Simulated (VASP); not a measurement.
FeI2:

```
I Fe
1.0
     4.04000    0.00000    0.00000
    -2.02000    3.49874    0.00000
     0.00000    0.00000    6.75000
I Fe
2 1
Cartesian
  2.0200 1.1662 5.0625
  0.0000 2.3325 1.6875
  0.0000 0.0000 0.0000
```

```yaml
Program: VASP 6.6.1
Task: relaxation of cell and atoms
Functional: PBE
Potentials_or_basis: VASP PAW PBE potentials, release 64 (I, Fe)
Cutoff: 600 eV
k_mesh: 8 × 8 × 4
Occupations: fermi-dirac, width 0.05 eV
Spin: collinear spin, ferromagnetic start
Starting_moments: "[0.0, 0.0, 3.0] μB"
```

At the start: pressure -1.2 GPa; volume 31.80 Å³/atom.

Task: Where does the relaxation end?

Result: Over 28 steps the energy falls by 29.4 meV/atom and the volume is 35.98 Å³/atom (+13.1 %); space group P-3m1 (No. 164, to 0.05 Å); moment 4.00 μB per cell.

The path:
| step | energy change (eV) | largest force (eV/Å) | pressure (GPa) | volume (Å³) |
| --- | --- | --- | --- | --- |
| 1 | 0.0000 | 0.5824 | -1.21 | 95.41 |
| 2 | -0.0324 | 0.2503 | 0.43 | 92.13 |
| 3 | -0.0326 | 0.2171 | 0.59 | 91.84 |
| 4 | -0.0421 | 0.1734 | 0.47 | 92.81 |
| 5 | -0.0599 | 0.0518 | 0.21 | 95.76 |
| 6 | -0.0547 | 0.1627 | -0.11 | 101.83 |
| 7 | -0.0636 | 0.0509 | 0.08 | 98.31 |
| 8 | -0.0750 | 0.0346 | -0.22 | 100.13 |
| 9 | -0.0797 | 0.1674 | -0.57 | 102.88 |
| 10 | -0.0840 | 0.0911 | -0.05 | 102.40 |
| 11 | -0.0841 | 0.0852 | 0.02 | 102.37 |
| 12 | -0.0852 | 0.0484 | 0.04 | 102.42 |
| 13 | -0.0857 | 0.0001 | 0.14 | 102.49 |
| 14 | -0.0860 | 0.0216 | -0.02 | 103.11 |
| 15 | -0.0860 | 0.0197 | -0.01 | 103.07 |
| 16 | -0.0861 | 0.0202 | -0.01 | 103.17 |
| 17 | -0.0864 | 0.0204 | 0.05 | 103.48 |
| 18 | -0.0870 | 0.0193 | -0.01 | 104.10 |
| 19 | -0.0876 | 0.0182 | 0.01 | 105.33 |
| 20 | -0.0880 | 0.0115 | 0.04 | 107.78 |
| 21 | -0.0880 | 0.0120 | 0.04 | 107.12 |
| 22 | -0.0881 | 0.0125 | -0.03 | 107.79 |
| 23 | -0.0881 | 0.0123 | -0.03 | 107.91 |
| 24 | -0.0881 | 0.0122 | -0.06 | 108.13 |
| 25 | -0.0881 | 0.0119 | -0.05 | 107.97 |
| 26 | -0.0881 | 0.0116 | -0.05 | 107.92 |
| 27 | -0.0881 | 0.0177 | 0.06 | 107.95 |
| 28 | -0.0882 | 0.0000 | -0.01 | 107.93 |

Final structure:
```
I Fe
1.0
     4.02331    0.00000    0.00000
    -2.01166    3.48429    0.00000
     0.00000    0.00000    7.69938
I Fe
2 1
Direct
  0.66667 0.33333 0.79084
  0.33333 0.66667 0.20916
  0.00000 0.00000 0.00000
```

Caveat: this functional lacks dispersion, which binds the layers, so the pressure and a relaxed spacing across them are unreliable; the volume moved by +13 % from the deposited cell, more than functionals usually miss.

Time and hardware: the PBE cell relaxation behind this (3 atoms in its input) needed 14 min on one MPI rank of Intel Xeon 6975P-C (Granite Rapids). The command was `mpirun -np 1 vasp_std > vasp.out`. The host was shared, so the time is rough.
